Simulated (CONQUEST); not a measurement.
# AgI under changes of volume

One of the cells (29.346 Å³/atom); the others are scaled copies at fixed shape and fractional positions:

```
I Ag
1.0
     4.36214    0.00000    0.00000
     0.00000    4.36214    0.00000
     0.00000    0.00000    6.16900
I Ag
2 2
Direct
  0.00000 0.00000 0.50000
  0.50000 0.50000 0.00000
  0.00000 0.00000 0.00000
  0.50000 0.50000 0.50000
```

Measurements of this composition are mostly on another form, of space group No. 229.

| Quantity | Value |
| --- | --- |
| Program | CONQUEST 1.3 |
| Functional | PBE |
| Potentials or basis | PseudoDojo NC PBE, DZP, grid of 48 × 48 × 60 points |
| k mesh | 6 × 6 × 5 |
| Occupations | fermi-dirac, width 0.05 eV |
| Spin | no spin polarisation |

| volume (Å³/atom) | energy over the lowest point (meV/atom) | pressure (GPa) | gap on the mesh (eV) |
| --- | --- | --- | --- |
| 27.586 | 22.17 | 3.3 | 0.64 |
| 28.173 | ? | ? | ? |
| 28.759 | 5.41 | 1.1 | 0.75 |
| 29.346 | 1.95 | 0.8 | 0.80 |
| 29.933 | 0.00 | 0.2 | 0.85 |
| 30.520 | 0.63 | -0.6 | 0.90 |
| 31.107 | 3.90 | -1.2 | 0.95 |

Problem. What does the run at 28.173 Å³/atom give?

Solution. Energy over the lowest point 11.76 meV/atom; pressure 2.3 GPa; gap on the mesh 0.70 eV.

Worked out: A Birch-Murnaghan fit of order 3 (a polynomial in V^(-2/3)) to the other rows has its minimum at 30.02 Å³/atom with B0 = V·E''(V) = 32 GPa (rough, since the energies scatter). It gives 12.44 meV/atom at 28.173 Å³/atom, against the run's 11.76, and -dE/dV = 2.2 GPa, against 2.3. A straight line through the other rows of the gap, of slope 2.57 eV per unit of ln V, gives 0.70 eV, against the run's 0.70.

Energies are extrapolated to zero smearing.

Caveats: spin-orbit coupling is left out, which moves the levels of the heavy elements; an odd mesh through Γ misses points on the zone boundary, where band edges often lie; the basis of atomic orbitals isn't converged, which shifts pressures, moduli and gaps; the run breaks the cell's symmetry a little (some runs).

Time and hardware: 7 timed runs behind this (PBE equation of state) took 29 to 38 s of wall time each (median 31 s), on one thread of Intel Xeon 6975P-C (Granite Rapids). Launch command: `Conquest`. The hosts were shared with other jobs, which can slow a run.
